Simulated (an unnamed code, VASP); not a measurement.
**One calculation of GaAgS2, two programs**

File INCAR:

```
PREC = Accurate
ENCUT = 520
EDIFF = 1E-7
ISMEAR = -1
SIGMA = 0.05
LREAL = F
LASPH = T
NELM = 100
ALGO = Normal
ISIF = 2
LWAVE = F
LCHARG = F
GGA = PE
NBANDS = 46
```

The input KPOINTS:

```
regular mesh
0
Gamma
  5 5 5
```

POSCAR

```
GaAgS2
1.0
    4.0933774629     -4.0940408825      0.0000000000
    4.0933774629      4.0940408825      0.0000000000
   -4.0861089170      0.0000000000      5.2316510356
Ag Ga S
2 2 4
Direct
    0.1181659700      0.8722514400      0.5060386900
    0.8722514400      0.1181659700      0.0060386900
    0.6187343100      0.3692767100      0.5062666500
    0.3692767100      0.6187343100      0.0062666500
    0.7039799700      0.9945745200      0.2548551900
    0.4960802500      0.2829368300      0.7578384600
    0.9945745200      0.7039799700      0.7548551900
    0.2829368300      0.4960802500      0.2578384600
```

File input.yaml:

```yaml
crystal:
  lattice:
    - [4.0933774629, -4.0940408825, 0.0]
    - [4.0933774629, 4.0940408825, 0.0]
    - [-4.086108917, 0.0, 5.2316510356]
  atoms:
    - { symbol: Ag, position: [0.11816597, 0.87225144, 0.50603869] }
    - { symbol: Ag, position: [0.87225144, 0.11816597, 0.00603869] }
    - { symbol: Ga, position: [0.61873431, 0.36927671, 0.50626665] }
    - { symbol: Ga, position: [0.36927671, 0.61873431, 0.00626665] }
    - { symbol: S, position: [0.70397997, 0.99457452, 0.25485519] }
    - { symbol: S, position: [0.49608025, 0.28293683, 0.75783846] }
    - { symbol: S, position: [0.99457452, 0.70397997, 0.75485519] }
    - { symbol: S, position: [0.28293683, 0.49608025, 0.25783846] }
hamiltonian:
  xc: pbe
  pseudopotentials: { kind: paw }
kpoints:
  mp_grid: { grid: [5, 5, 5] }
scf:
  occupations: { method: fermi_dirac, width: 0.05 }
output:
  forces: true
  stress: true
  eigenvalues: true
```

Change from the starting cell: volume scaled by 1.02.

Alike in both runs: task single point; functional PBE; k mesh 5 × 5 × 5; occupations fermi-dirac, width 0.05 eV; no spin polarisation.

```csv
,VASP,unnamed code
version,VASP 6.6.1,unnamed code
potentials or method,"VASP PAW PBE potentials, release 64 (Ag, Ga_d, S)",unnamed-code PAW
plane-wave cutoff (eV),520,420
valence electrons in the cell,72,88
```

The unnamed code gave:

```
gap on the k mesh at the Fermi level (eV)       : 1.01
least direct gap on the mesh (eV)               : 1.01
pressure (GPa)                                  : 0.7
largest component of the traceless stress (GPa) : 0.21
rms of the force components (eV/Å)              : 0.058
```

Q: Estimate VASP's values.

A: gap on the k mesh at the Fermi level (eV): 1.02; least direct gap on the mesh (eV): 1.02; pressure (GPa): 0.7; largest component of the traceless stress (GPa): 0.21; rms of the force components (eV/Å): 0.057.

Atom by atom the forces differ by 0.001 eV/Å (rms over components). With one functional, cell and mesh, what is left measures potentials, basis and numerics. The two sets of potentials don't hold the same shells in valence.

Caveats: odd divisions of the mesh miss points on the zone boundary, where band edges often lie, so the gap on the mesh can be too wide (unnamed code).

How long it took:

|  | VASP | unnamed code |
| --- | --- | --- |
| wall time | not given | 13 s |
| run on | 1 core | 4 threads |
| processor | Intel Xeon Platinum 8488C (Sapphire Rapids) | AMD EPYC 7R43 (Zen 3) |
| launch command | `mpirun -np 1 vasp_std > vasp.out` | `dft run input.yaml --threads 4 --pin off --max-ram 10240MiB --backend cpu --events-out ev --progress --plain --runs-dir out` |

Each time is that of a single run on a shared host, so it is rough. A time includes anything else that the run computed. The unnamed code was a development build. These times show the scale of the cost.
